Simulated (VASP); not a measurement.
# MgSe (Fm-3m) in VASP: further runs, part 2 of 3

VASP 6.6.1.

**3. Band structure, LDA**

File INCAR:

```
  ALGO = Normal
  EDIFF = 1E-6
  ENCUT = 520
  GGA = CA
  ISIF = 2
  ISMEAR = 0
  LASPH = T
  LCHARG = F
  LREAL = F
  LWAVE = F
  NBANDS = 11
  NELM = 80
  PREC = Accurate
  SIGMA = 0.02
```

File KPOINTS:

```
k-points
0
Gamma
  8 8 8
```

File POSCAR:

```
MgSe
1.0
    0.0000000000      2.7255000000      2.7255000000
    2.7255000000      0.0000000000      2.7255000000
    2.7255000000      2.7255000000      0.0000000000
Se Mg
1 1
Direct
    0.5000000000      0.5000000000      0.5000000000
    0.0000000000      0.0000000000      0.0000000000
```

File KPOINTS_OPT:

```
path GXWKGLUWLK,UX
15
line-mode
reciprocal
 0.0000000000  0.0000000000  0.0000000000  G
 0.5000000000  0.0000000000  0.5000000000  X

 0.5000000000  0.0000000000  0.5000000000  X
 0.5000000000  0.2500000000  0.7500000000  W

 0.5000000000  0.2500000000  0.7500000000  W
 0.3750000000  0.3750000000  0.7500000000  K

 0.3750000000  0.3750000000  0.7500000000  K
 0.0000000000  0.0000000000  0.0000000000  G

 0.0000000000  0.0000000000  0.0000000000  G
 0.5000000000  0.5000000000  0.5000000000  L

 0.5000000000  0.5000000000  0.5000000000  L
 0.6250000000  0.2500000000  0.6250000000  U

 0.6250000000  0.2500000000  0.6250000000  U
 0.5000000000  0.2500000000  0.7500000000  W

 0.5000000000  0.2500000000  0.7500000000  W
 0.5000000000  0.5000000000  0.5000000000  L

 0.5000000000  0.5000000000  0.5000000000  L
 0.3750000000  0.3750000000  0.7500000000  K

 0.6250000000  0.2500000000  0.6250000000  U
 0.5000000000  0.0000000000  0.5000000000  X
```

Potentials or basis: VASP PAW LDA potentials, release 64 (Se, Mg).

The run is started by

```console
$ cat potpaw_LDA.64/Se/POTCAR potpaw_LDA.64/Mg/POTCAR > POTCAR
$ mpirun -np 1 vasp_std > vasp.out
```

OUTCAR:

```text
EDIFF = 1E-6
   ENCUT = 520
   GGA = CA
   ISIF = 2
   ISMEAR = 0
   LASPH = T
   LREAL = F
   NELM = 80
   PREC = Accurate

 ion  position               nearest neighbor table
   1  0.500  0.500  0.500-   2 2.73   2 2.73   2 2.73   2 2.73   2 2.73   2 2.73
   2  0.000  0.000  0.000-   1 2.73   1 2.73   1 2.73   1 2.73   1 2.73   1 2.73

  LATTYP: Found a face centered cubic cell.
 ALAT       =     5.4510000000

  Lattice vectors:

[... 524 lines left out ...]

------------------------ aborting loop because EDIFF is reached ----------------------------------------

  FORCE on cell =-STRESS in cart. coord.  units (eV):
  Direction    XX          YY          ZZ          XY          YZ          ZX
  --------------------------------------------------------------------------------------
  -------------------------------------------------------------------------------------
  Total       -0.6131088     -0.6131088     -0.6131088      0.0000000     -0.0000000     -0.0000000
  in kB      -24.2593722    -24.2593722    -24.2593722      0.0000000     -0.0000000     -0.0000000
  external PRESSURE =     -24.2593722 kB  Pullay stress =       0.0000000 kB

 VOLUME and BASIS-vectors are now :
 -----------------------------------------------------------------------------
  energy-cutoff  :      520.00
  volume of cell :       40.49
      direct lattice vectors                 reciprocal lattice vectors
     0.000000000  2.725500000  2.725500000    -0.183452578  0.183452578  0.183452578
     2.725500000  0.000000000  2.725500000     0.183452578 -0.183452578  0.183452578
     2.725500000  2.725500000  0.000000000     0.183452578  0.183452578 -0.183452578

 POSITION                                       TOTAL-FORCE (eV/Angst)
 -----------------------------------------------------------------------------------
      2.72550      2.72550      2.72550         0.000000     -0.000000      0.000000
      0.00000      0.00000      0.00000        -0.000000      0.000000     -0.000000
 -----------------------------------------------------------------------------------
    total drift:                               -0.000000     -0.000000      0.000000

  FREE ENERGIE OF THE ION-ELECTRON SYSTEM (eV)
  ---------------------------------------------------
  free  energy   TOTEN  =        -8.5898451685 eV

  energy  without entropy=       -8.5898451685  energy(sigma->0) =       -8.58984517
```

stdout:

```text
POSCAR found type information on POSCAR SeMg
 POSCAR found :  2 types and       2 ions
 scaLAPACK will be used
 LDA part: xc-table for (Slater(with rela. corr.)+CA(PZ))
 , standard interpolation
 POSCAR, INCAR and KPOINTS ok, starting setup
 FFT: planning ... GRIDC
 FFT: planning ... GRID_SOFT
 FFT: planning ... GRID
 WAVECAR not read
 entering main loop
 Start KPOINTS_OPT (optional k-point list driver)
k-point batch [1-29\150]
k-point batch [30-58\150]
k-point batch [59-87\150]
k-point batch [88-116\150]
k-point batch [117-145\150]
k-point batch [146-150\150]
```

It took 68 s on 1 thread of Intel Xeon Platinum 8375C at 2.90GHz (Ice Lake), shared host; peak memory 0.16 GiB.

What came out:

- Free energy: -8.5898 eV
- Pressure: -2.4 GPa
- Band gap on the k mesh: 1.65 eV, indirect (least direct gap 2.40 eV)
- Band gap along the path: 1.65 eV, indirect (least direct gap 2.40 eV)

Levels at the corners of the path, in eV from the valence-band top:
```csv
point,band 1,band 2,band 3,band 4,band 5,band 6,band 7,band 8,band 9
Γ,-12.97,0.00,0.00,0.00,2.40,7.36,7.36,7.36,9.94
X,-11.53,-4.29,-1.80,-1.80,1.65,3.89,11.59,11.98,11.98
X,-11.53,-4.29,-1.80,-1.80,1.65,3.89,11.59,11.98,11.98
W,-11.49,-3.34,-3.34,-2.59,4.42,6.84,7.51,7.51,12.92
W,-11.49,-3.34,-3.34,-2.59,4.42,6.84,7.51,7.51,12.92
K,-11.53,-3.80,-3.37,-1.44,2.91,6.21,8.82,9.76,10.25
K,-11.53,-3.80,-3.37,-1.44,2.91,6.21,8.82,9.76,10.25
Γ,-12.97,0.00,0.00,0.00,2.40,7.36,7.36,7.36,9.94
Γ,-12.97,0.00,0.00,0.00,2.40,7.36,7.36,7.36,9.94
L,-11.85,-4.99,-0.58,-0.58,3.71,6.00,6.00,8.42,11.31
L,-11.85,-4.99,-0.58,-0.58,3.71,6.00,6.00,8.42,11.31
U,-11.53,-3.80,-3.37,-1.44,2.91,6.21,8.82,9.76,10.25
U,-11.53,-3.80,-3.37,-1.44,2.91,6.21,8.82,9.76,10.25
W,-11.49,-3.34,-3.34,-2.59,4.42,6.84,7.51,7.51,12.92
W,-11.49,-3.34,-3.34,-2.59,4.42,6.84,7.51,7.51,12.92
L,-11.85,-4.99,-0.58,-0.58,3.71,6.00,6.00,8.42,11.31
L,-11.85,-4.99,-0.58,-0.58,3.71,6.00,6.00,8.42,11.31
K,-11.53,-3.80,-3.37,-1.44,2.91,6.21,8.82,9.76,10.25
U,-11.53,-3.80,-3.37,-1.44,2.91,6.21,8.82,9.76,10.25
X,-11.53,-4.29,-1.80,-1.80,1.65,3.89,11.59,11.98,11.98
```

**4. Band structure, r2SCAN**

INCAR, as its differences from that of step 3:

```diff
@@ -3,3 +3,2 @@
   ENCUT = 520
-  GGA = CA
   ISIF = 2
@@ -8,4 +7,6 @@
   LCHARG = F
+  LMIXTAU = T
   LREAL = F
   LWAVE = F
+  METAGGA = R2SCAN
   NBANDS = 11
```

KPOINTS is that of step 3.

POSCAR is that of step 3.

KPOINTS_OPT is that of step 3.

Potentials or basis: VASP PAW PBE potentials, release 64 (Se, Mg).

The run is started by

```console
$ cat potpaw_PBE.64/Se/POTCAR potpaw_PBE.64/Mg/POTCAR > POTCAR
$ mpirun -np 1 vasp_std > vasp.out
```

Wall time 5.1 min (1 thread of Intel Xeon Platinum 8375C at 2.90GHz (Ice Lake), shared host); peak memory 0.17 GiB.

It converged, with:

| Property | Result |
| --- | --- |
| Free energy | -21.3794 eV |
| Pressure | 0.6 GPa |
| Band gap on the k mesh | 2.46 eV, indirect (least direct gap 3.49 eV) |
| Band gap along the path | 2.46 eV, indirect (least direct gap 3.49 eV) |

Levels at the corners of the path, in eV from the valence-band top:
```csv
point,band 2,band 3,band 4,band 5,band 6,band 7
Γ,0.00,0.00,0.00,3.49,8.02,8.02
X,-4.32,-1.82,-1.82,2.46,4.53,12.86
X,-4.32,-1.82,-1.82,2.46,4.53,12.86
W,-3.36,-3.36,-2.52,5.17,7.73,8.26
W,-3.36,-3.36,-2.52,5.17,7.73,8.26
K,-3.82,-3.33,-1.47,3.68,6.92,9.68
K,-3.82,-3.33,-1.47,3.68,6.92,9.68
Γ,0.00,0.00,0.00,3.49,8.02,8.02
Γ,0.00,0.00,0.00,3.49,8.02,8.02
L,-4.98,-0.61,-0.61,4.52,6.71,6.71
L,-4.98,-0.61,-0.61,4.52,6.71,6.71
U,-3.82,-3.33,-1.47,3.68,6.92,9.68
U,-3.82,-3.33,-1.47,3.68,6.92,9.68
W,-3.36,-3.36,-2.52,5.17,7.73,8.26
W,-3.36,-3.36,-2.52,5.17,7.73,8.26
L,-4.98,-0.61,-0.61,4.52,6.71,6.71
L,-4.98,-0.61,-0.61,4.52,6.71,6.71
K,-3.82,-3.33,-1.47,3.68,6.92,9.68
U,-3.82,-3.33,-1.47,3.68,6.92,9.68
X,-4.32,-1.82,-1.82,2.46,4.53,12.86
```

Caveat: the PAW data sets were made with another functional, which shifts forces and pressure a little.

**5. Band structure, TB-mBJ**

POSCAR is that of step 4.

File INCAR.step1:

```
  ALGO = Normal
  EDIFF = 1E-5
  ENCUT = 520
  GGA = PE
  ISIF = 2
  ISMEAR = 0
  LASPH = T
  LCHARG = F
  LREAL = F
  LWAVE = T
  NBANDS = 11
  NELM = 80
  PREC = Accurate
  SIGMA = 0.02
```

File INCAR.step2:

```
  ALGO = Normal
  EDIFF = 1E-6
  ENCUT = 520
  ISIF = 2
  ISMEAR = 0
  ISTART = 1
  LASPH = T
  LCHARG = F
  LREAL = F
  LWAVE = F
  METAGGA = MBJ
  NBANDS = 11
  NELM = 80
  PREC = Accurate
  SIGMA = 0.02
```

KPOINTS is that of step 4.

KPOINTS_OPT is that of step 4.

The run is started by

```console
$ cat potpaw_PBE.64/Se/POTCAR potpaw_PBE.64/Mg/POTCAR > POTCAR
$ cp INCAR.step1 INCAR
$ mpirun -np 1 vasp_std > vasp.out
$ cp INCAR.step2 INCAR
$ mpirun -np 1 vasp_std > vasp.out
```

It took 2.5 min on 1 thread of Intel Xeon Platinum 8375C at 2.90GHz (Ice Lake), shared host; peak memory 0.18 GiB.

The run converged. Its results:

```
Band gap on the k mesh  : 2.79 eV, indirect (least direct gap 3.80 eV)
Band gap along the path : 2.79 eV, indirect (least direct gap 3.80 eV)
```

Levels at the corners of the path, in eV from the valence-band top:
```
point  band 1  band 2  band 3  band 4  band 5  band 6  band 7  band 8  band 9
    Γ  -12.73    0.00    0.00    0.00    3.80    7.91    7.91    7.91   10.23
    X  -11.35   -3.98   -1.67   -1.67    2.79    4.64   12.73   12.81   13.32
    X  -11.35   -3.98   -1.67   -1.67    2.79    4.64   12.73   12.81   13.32
    W  -11.32   -3.08   -3.08   -2.27    5.26    7.84    8.15    8.15   14.24
    W  -11.32   -3.08   -3.08   -2.27    5.26    7.84    8.15    8.15   14.24
    K  -11.36   -3.51   -3.04   -1.34    3.92    6.88    9.60   10.51   11.52
    K  -11.36   -3.51   -3.04   -1.34    3.92    6.88    9.60   10.51   11.52
    Γ  -12.73    0.00    0.00    0.00    3.80    7.91    7.91    7.91   10.23
    Γ  -12.73    0.00    0.00    0.00    3.80    7.91    7.91    7.91   10.23
    L  -11.66   -4.57   -0.57   -0.57    4.70    6.77    6.77    9.82   12.44
    L  -11.66   -4.57   -0.57   -0.57    4.70    6.77    6.77    9.82   12.44
    U  -11.36   -3.51   -3.04   -1.34    3.92    6.88    9.60   10.51   11.52
    U  -11.36   -3.51   -3.04   -1.34    3.92    6.88    9.60   10.51   11.52
    W  -11.32   -3.08   -3.08   -2.27    5.26    7.84    8.15    8.15   14.24
    W  -11.32   -3.08   -3.08   -2.27    5.26    7.84    8.15    8.15   14.24
    L  -11.66   -4.57   -0.57   -0.57    4.70    6.77    6.77    9.82   12.44
    L  -11.66   -4.57   -0.57   -0.57    4.70    6.77    6.77    9.82   12.44
    K  -11.36   -3.51   -3.04   -1.34    3.92    6.88    9.60   10.51   11.52
    U  -11.36   -3.51   -3.04   -1.34    3.92    6.88    9.60   10.51   11.52
    X  -11.35   -3.98   -1.67   -1.67    2.79    4.64   12.73   12.81   13.32
```

Caveat: the PAW data sets were made with another functional, which shifts forces and pressure a little.

(Continued in part 3 of 3.)
